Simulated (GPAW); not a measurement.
# TiS2 (P-3m1) in GPAW: a series of runs

The runs below take TiS2 through relaxation of cell and atoms, with PBE+D4, PBEsol+D3(BJ), revPBE+D4, BLYP+D3(BJ).

Everything below comes from runs of GPAW 26.7.0. Logs are shortened: lines on timing, memory, paths and dates and some standing lists are left out, and cuts for length are marked. The log counts tension as positive stress, the text compression.

**1. Starting point**

It takes space group P-3m1 (No. 164, trigonal). The conventional cell has a = 3.412 Å, b = 3.412 Å, c = 5.695 Å, α = 90.00°, β = 90.00°, γ = 120.00°. Around Ti (site symmetry -3m) lie 6 S at 2.43 Å. S (site symmetry 3m) has 3 Ti at 2.43 Å as nearest neighbours.

**2. Relaxation of cell and atoms, PBE+D4**

run.py reads:

```python
from ase import Atoms
from ase.calculators.mixing import SumCalculator
from ase.filters import FrechetCellFilter
from ase.io import write
from ase.optimize import LBFGS
from dftd4.ase import DFTD4
from gpaw import GPAW, PW

atoms = Atoms(['Ti', 'S', 'S'],
              cell=[[3.412, 0.0, 0.0],
                    [-1.706, 2.9548786777, 0.0],
                    [0.0, 0.0, 5.695]],
              scaled_positions=[[0.0, 0.0, 0.0],
                                [0.6666666667, 0.3333333333, 0.75],
                                [0.3333333333, 0.6666666667, 0.25]],
              pbc=True)

calc = GPAW(mode=PW(600),
            xc='PBE',
            kpts={'size': (9, 9, 5), 'gamma': True},
            occupations={'name': 'fermi-dirac', 'width': 0.05},
            nbands=24,
            convergence={'density': 1e-05, 'forces': 0.0001},
            maxiter=150,
            txt='gpaw.txt')
atoms.calc = SumCalculator([calc, DFTD4(method='pbe')])
opt = LBFGS(FrechetCellFilter(atoms), trajectory='relax.traj', logfile='-')
done = opt.run(fmax=0.02, steps=60)
calc.write('gs.gpw')
write('result.traj', atoms)
print('Converged:', done)
print('Cell:', atoms.cell.cellpar().round(4))
print('Volume:', round(atoms.get_volume(), 4))
print(atoms.get_scaled_positions().round(5))
```

Potentials or basis: GPAW PAW data sets (gpaw-data 1.2.1), pw.

On the command line:

```sh
$ OMP_NUM_THREADS=1 python run.py
```

gpaw.txt:

```text
__  _  _
 | _ |_)|_||  |
 |__||  | ||/\| - 26.7.0

Input parameters:
  mode=PW(ecut=600.0),
  convergence={'density': 1e-05, 'forces': 0.0001},
  kpts=MonkhorstPack(size=(9, 9, 5), gamma=True),
  maxiter=150,
  nbands=24,
  occupations=Occupations(name='fermi-dirac', width=0.05),
  xc=XC(name='PBE')

Diagonalizing LCAO Hamiltonian
Converting LCAO to pw mode

            S

         S

       Ti

Atoms  # Å, Bohr magnetons
|   | symbol |         x |        y |        z |    initial magnetic moments |
|---|--------|-----------|----------|----------|-----------------------------|
| 0 |     Ti |  0.000000 | 0.000000 | 0.000000 | ( 0.0000,  0.0000,  0.0000) |
| 1 |      S |  1.706000 | 0.984960 | 4.271250 | ( 0.0000,  0.0000,  0.0000) |
| 2 |      S | -0.000000 | 1.969919 | 1.423750 | ( 0.0000,  0.0000,  0.0000) |

Unit cell  # Å
| periodic |         x |        y |        z |  lengths |     angles |
|----------|-----------|----------|----------|----------|------------|
|      yes |  3.412000 | 0.000000 | 0.000000 | 3.412000 |  90.000000 |
|      yes | -1.706000 | 2.954879 | 0.000000 | 3.412000 |  90.000000 |
|      yes |  0.000000 | 0.000000 | 5.695000 | 5.695000 | 120.000000 |

Number of symmetries: 12
Symmetry operations  # r_c * U_cc + t_c -> r_c
|    | kind |            matrix            |
|----|------|------------------------------|
|  0 |  σ   |  1, 1, 0,  0,-1, 0,  0, 0, 1 |
|  1 |  S6  |  1, 1, 0, -1, 0, 0,  0, 0,-1 |
|  2 |  E   |  1, 0, 0,  0, 1, 0,  0, 0, 1 |
|  3 |  C2  |  1, 0, 0, -1,-1, 0,  0, 0,-1 |
|  4 |  C2  |  0, 1, 0,  1, 0, 0,  0, 0,-1 |
|  5 |  C3  |  0, 1, 0, -1,-1, 0,  0, 0, 1 |
|  6 |  S6  |  0,-1, 0,  1, 1, 0,  0, 0,-1 |
|  7 |  σ   |  0,-1, 0, -1, 0, 0,  0, 0, 1 |
|  8 |  σ   | -1, 0, 0,  1, 1, 0,  0, 0, 1 |
|  9 |  i   | -1, 0, 0,  0,-1, 0,  0, 0,-1 |
| 10 |  C3  | -1,-1, 0,  1, 0, 0,  0, 0, 1 |
| 11 |  C2  | -1,-1, 0,  0, 1, 0,  0, 0,-1 |

BZ-sampling:
  Number of BZ points: 405
  Number of IBZ points: 50

  Monkhorst-Pack size: [9, 9, 5]
  Monkhorst-Pack shift: [0, 0, 0]

K-points  # in reciprocal-cell coordinates
|     |                                coordinates |     weight |
|-----|--------------------------------------------|------------|
|   0 | (  0.00000000,   0.00000000,   0.00000000) | 0.00246914 |
|   1 | (  0.00000000,   0.00000000,   0.20000000) | 0.00493827 |
|   2 | (  0.00000000,   0.00000000,   0.40000000) | 0.00493827 |
|   3 | (  0.11111111,   0.00000000,  -0.40000000) | 0.01481481 |
|   4 | (  0.11111111,   0.00000000,  -0.20000000) | 0.01481481 |
|   5 | (  0.11111111,   0.00000000,   0.00000000) | 0.01481481 |
|   6 | (  0.11111111,   0.00000000,   0.20000000) | 0.01481481 |
|   7 | (  0.11111111,   0.00000000,   0.40000000) | 0.01481481 |
|   8 | (  0.22222222,  -0.11111111,   0.00000000) | 0.01481481 |
|   9 | (  0.22222222,  -0.11111111,   0.20000000) | 0.02962963 |
| ... |                                            |            |
|  49 | (  0.44444444,   0.44444444,   0.40000000) | 0.02962963 |
[... 169 lines left out ...]
No gap
No difference between direct/indirect transitions

Stress tensor  # eV/Ang^3
|         x |         y |         z |
|-----------|-----------|-----------|
| -0.000441 |  0.000000 |  0.000000 |
|  0.000000 | -0.000441 | -0.000000 |
|  0.000000 | -0.000000 | -0.006422 |

Forces  # eV/Ang
|       x |        y |        z |
|---------|----------|----------|
| 0.00000 |  0.00000 |  0.00000 |  # Ti   0
| 0.00000 | -0.00000 |  0.09585 |  # S    1
| 0.00000 |  0.00000 | -0.09585 |  # S    2

Diagonalizing LCAO Hamiltonian
Converting LCAO to pw mode

            S

         S

       Ti

Atoms  # Å, Bohr magnetons
|   | symbol |         x |        y |         z |    initial magnetic moments |
|---|--------|-----------|----------|-----------|-----------------------------|
| 0 |     Ti |  0.000000 | 0.000000 | -0.000000 | ( 0.0000,  0.0000,  0.0000) |
| 1 |      S |  1.703713 | 0.983639 |  4.268825 | ( 0.0000,  0.0000,  0.0000) |
| 2 |      S | -0.000000 | 1.967278 |  1.420889 | ( 0.0000,  0.0000,  0.0000) |

Unit cell  # Å
| periodic |         x |         y |         z |  lengths |     angles |
|----------|-----------|-----------|-----------|----------|------------|
|      yes |  3.407425 | -0.000000 |  0.000000 | 3.407425 |  90.000000 |
|      yes | -1.703713 |  2.950917 | -0.000000 | 3.407425 |  90.000000 |
|      yes |  0.000000 | -0.000000 |  5.689714 | 5.689714 | 120.000000 |

Number of symmetries: 4
Symmetry operations  # r_c * U_cc + t_c -> r_c
|   | kind |            matrix            |
|---|------|------------------------------|
| 0 |  E   |  1, 0, 0,  0, 1, 0,  0, 0, 1 |
| 1 |  C2  |  0, 1, 0,  1, 0, 0,  0, 0,-1 |
| 2 |  σ   |  0,-1, 0, -1, 0, 0,  0, 0, 1 |
| 3 |  i   | -1, 0, 0,  0,-1, 0,  0, 0,-1 |
[... 440 lines left out ...]
Forces  # eV/Ang
|        x |        y |        z |
|----------|----------|----------|
|  0.00000 |  0.00000 |  0.00000 |  # Ti   0
| -0.00000 |  0.00000 | -0.14087 |  # S    1
|  0.00000 | -0.00000 |  0.14087 |  # S    2

Interpolating wave functions to new cell

            S

         S

       Ti

Atoms  # Å, Bohr magnetons
|   | symbol |        x |         y |         z |    initial magnetic moments |
|---|--------|----------|-----------|-----------|-----------------------------|
| 0 |     Ti | 0.000000 | -0.000000 | -0.000000 | ( 0.0000,  0.0000,  0.0000) |
| 1 |      S | 1.694113 |  0.978097 |  4.257233 | ( 0.0000,  0.0000,  0.0000) |
| 2 |      S | 0.000000 |  1.956194 |  1.414558 | ( 0.0000,  0.0000,  0.0000) |

Unit cell  # Å
| periodic |         x |        y |         z |  lengths |     angles |
|----------|-----------|----------|-----------|----------|------------|
|      yes |  3.388227 | 0.000000 | -0.000000 | 3.388227 |  89.999996 |
|      yes | -1.694113 | 2.934291 |  0.000000 | 3.388227 |  90.000004 |
|      yes | -0.000000 | 0.000000 |  5.671792 | 5.671792 | 119.999996 |

Number of symmetries: 4
Symmetry operations  # r_c * U_cc + t_c -> r_c
|   | kind |            matrix            |
|---|------|------------------------------|
| 0 |  E   |  1, 0, 0,  0, 1, 0,  0, 0, 1 |
| 1 |  C2  |  0, 1, 0,  1, 0, 0,  0, 0,-1 |
| 2 |  σ   |  0,-1, 0, -1, 0, 0,  0, 0, 1 |
| 3 |  i   | -1, 0, 0,  0,-1, 0,  0, 0,-1 |
[... 847 lines left out ...]
SCF iterations
|iter     | |      energy | eigst |  dens |force |
|---------|-|-------------|-------|-------|------|
|iter:   1| |  -18.701964 | -2.96 |       |      |
|iter:   2| |  -18.700612 | -5.18 | -2.38 |      |
|iter:   3| |  -18.699420c| -4.64 | -2.56 |      |
|iter:   4| |  -18.699252c| -5.05 | -2.94 |      |
|iter:   5| |  -18.699233c| -5.78 | -3.47 |      |
|iter:   6| |  -18.699232c| -7.80c| -3.90 |      |
|iter:   7| |  -18.699231c| -8.10c| -4.13 |      |
|iter:   8| |  -18.699231c| -8.78c| -4.98 |      |
|iter:   9| |  -18.699232c| -9.33c| -5.50c|      |
|iter:  10| |  -18.699232c|-10.08c| -6.37c|-4.42c|

Converged in 10 steps
Energy contributions relative to reference atoms: (reference = -44939.254077)

Energy contributions:
  Kinetic:          21.814523
  Coulomb:         -23.828119
  Zero:              0.266928
  External:          0.000000
  Xc:              -16.949908
  Entropy:          -0.005311
  Spinorbit:         0.000000
  ----------------------------
  Free energy:     -18.701887
  Extrapolated:    -18.699232

dipole moment: (-5.386052, -9.328921, -18.116170)  # |e|*Ang

Fermi level: 6.207
Eigenvalues  # (at kpt = [0.000, 0.000, 0.000])
| band index |      eig [eV] | occ [0-2] |
|------------|---------------|-----------|
|          0 |       -51.346 |     2.000 |
|        ... |               |           |
|          2 |       -27.542 |     2.000 |
|          3 |       -27.542 |     2.000 |
|          4 |        -7.695 |     2.000 |
|          5 |        -5.961 |     2.000 |
|          6 |         0.702 |     2.000 |
|          7 |         3.469 |     2.000 |
[... 23 lines left out ...]
Forces  # eV/Ang
|        x |        y |        z |
|----------|----------|----------|
|  0.00000 |  0.00000 |  0.00000 |  # Ti   0
| -0.00000 |  0.00000 | -0.01453 |  # S    1
|  0.00000 | -0.00000 |  0.01453 |  # S    2

Interpolating wave functions to new cell

            S

         S

       Ti

Atoms  # Å, Bohr magnetons
|   | symbol |        x |         y |        z |    initial magnetic moments |
|---|--------|----------|-----------|----------|-----------------------------|
| 0 |     Ti | 0.000000 | -0.000000 | 0.000000 | ( 0.0000,  0.0000,  0.0000) |
| 1 |      S | 1.685184 |  0.972943 | 4.228990 | ( 0.0000,  0.0000,  0.0000) |
| 2 |      S | 0.000000 |  1.945885 | 1.432458 | ( 0.0000,  0.0000,  0.0000) |

Unit cell  # Å
| periodic |         x |        y |         z |  lengths |     angles |
|----------|-----------|----------|-----------|----------|------------|
|      yes |  3.370371 | 0.000000 | -0.000001 | 3.370371 |  89.999980 |
|      yes | -1.685185 | 2.918827 |  0.000001 | 3.370371 |  90.000020 |
|      yes | -0.000001 | 0.000001 |  5.661447 | 5.661447 | 119.999990 |

Number of symmetries: 4
Symmetry operations  # r_c * U_cc + t_c -> r_c
|   | kind |            matrix            |
|---|------|------------------------------|
| 0 |  E   |  1, 0, 0,  0, 1, 0,  0, 0, 1 |
| 1 |  C2  |  0, 1, 0,  1, 0, 0,  0, 0,-1 |
| 2 |  σ   |  0,-1, 0, -1, 0, 0,  0, 0, 1 |
| 3 |  i   | -1, 0, 0,  0,-1, 0,  0, 0,-1 |
[... 200 lines left out ...]
Forces  # eV/Ang
|        x |        y |        z |
|----------|----------|----------|
|  0.00000 |  0.00000 |  0.00000 |  # Ti   0
| -0.00000 |  0.00000 |  0.00297 |  # S    1
|  0.00000 | -0.00000 | -0.00297 |  # S    2

Interpolating wave functions to new cell

            S

         S

       Ti

Atoms  # Å, Bohr magnetons
|   | symbol |        x |         y |        z |    initial magnetic moments |
|---|--------|----------|-----------|----------|-----------------------------|
| 0 |     Ti | 0.000000 | -0.000000 | 0.000000 | ( 0.0000,  0.0000,  0.0000) |
| 1 |      S | 1.686105 |  0.973475 | 4.213114 | ( 0.0000,  0.0000,  0.0000) |
| 2 |      S | 0.000001 |  1.946948 | 1.432914 | ( 0.0000,  0.0000,  0.0000) |

Unit cell  # Å
| periodic |         x |        y |         z |  lengths |     angles |
|----------|-----------|----------|-----------|----------|------------|
|      yes |  3.372213 | 0.000000 | -0.000001 | 3.372213 |  89.999970 |
|      yes | -1.686106 | 2.920422 |  0.000001 | 3.372213 |  90.000030 |
|      yes | -0.000001 | 0.000001 |  5.646028 | 5.646028 | 119.999991 |

Number of symmetries: 4
Symmetry operations  # r_c * U_cc + t_c -> r_c
|   | kind |            matrix            |
|---|------|------------------------------|
| 0 |  E   |  1, 0, 0,  0, 1, 0,  0, 0, 1 |
| 1 |  C2  |  0, 1, 0,  1, 0, 0,  0, 0,-1 |
| 2 |  σ   |  0,-1, 0, -1, 0, 0,  0, 0, 1 |
| 3 |  i   | -1, 0, 0,  0,-1, 0,  0, 0,-1 |
[... 904 lines left out ...]
Stress tensor  # eV/Ang^3
|         x |         y |         z |
|-----------|-----------|-----------|
| -0.015886 |  0.000004 | -0.000000 |
|  0.000004 | -0.015880 |  0.000000 |
| -0.000000 |  0.000000 | -0.017592 |

Forces  # eV/Ang
|        x |        y |        z |
|----------|----------|----------|
| -0.00000 |  0.00000 |  0.00000 |  # Ti   0
|  0.00003 | -0.00002 | -0.00508 |  # S    1
| -0.00003 |  0.00002 |  0.00508 |  # S    2

# Writing to gs.gpw (mode='')
```

Wall time 11 min (1 thread of Arm Neoverse V2, shared host); peak memory 0.58 GiB.

Results:

```yaml
Free_energy: -19.6421 eV
Relaxed_volume: 18.37 Å³/atom
Relaxed_cell: a = 3.375 Å, b = 3.375 Å, c = 5.588 Å, α = 90.00°, β = 90.00°, γ = 120.00°
Space_group_after_relaxing_to_0.05_Å: P-3m1 (No. 164)
Energy_gained_by_relaxing: 2.0 meV/atom
Ionic_steps: 12
Pressure_after_relaxing: -0.1 GPa
Largest_force_after_relaxing: 0.009 eV/Å
Band_gap_on_the_k_mesh: none (metal or under the smearing width)
Dispersion_energy_per_atom: -0.317 eV
```

Forces in eV/Å, atoms in the order of the input:
```
Ti   0.000  0.000  0.000
S    0.000  0.000  0.009
S    0.000  0.000 -0.009
```

Step by step:
| step | energy change (eV) | largest force (eV/Å) | pressure (GPa) | volume (Å³) |
| --- | --- | --- | --- | --- |
| 1 | 0.0000 | 0.1079 | -2.12 | 57.42 |
| 2 | -0.0023 | 0.0501 | -1.68 | 57.21 |
| 3 | -0.0050 | 0.1287 | -0.21 | 56.49 |
| 4 | -0.0054 | 0.1279 | -0.13 | 56.39 |
| 5 | -0.0066 | 0.0407 | 0.11 | 55.70 |
| 6 | -0.0067 | 0.0162 | -0.02 | 55.70 |
| 7 | -0.0068 | 0.0007 | -0.11 | 55.71 |
| 8 | -0.0068 | 0.0168 | -0.22 | 55.69 |
| 9 | -0.0065 | 0.0390 | -0.34 | 55.60 |
| 10 | -0.0065 | 0.0502 | -0.36 | 55.40 |
| 11 | -0.0062 | 0.0344 | -0.22 | 55.19 |
| 12 | -0.0061 | 0.0091 | -0.05 | 55.11 |

Final structure:
```xyz
3
Lattice="3.3747 0.0000 0.0000 -1.6873 2.9225 0.0000 0.0000 0.0000 5.5879" Properties=species:S:1:pos:R:3 pbc="T T T"
Ti    0.0000    0.0000    0.0000
S     1.6873    0.9742    4.1602
S     0.0000    1.9484    1.4277
```

Levels at points of the mesh, in eV from the Fermi level:
```csv
k point,band 10,band 11,band 12,band 13,band 14,band 15
"(0.00, 0.00, 0.00)",0.06,0.12,0.12,0.52,0.52,0.88
```

Caveat: the real-space grid changes only in steps as the cell moves; pairwise dispersion overbinds metals, which lowers pressure and volume.

[end of part 1 of 3]
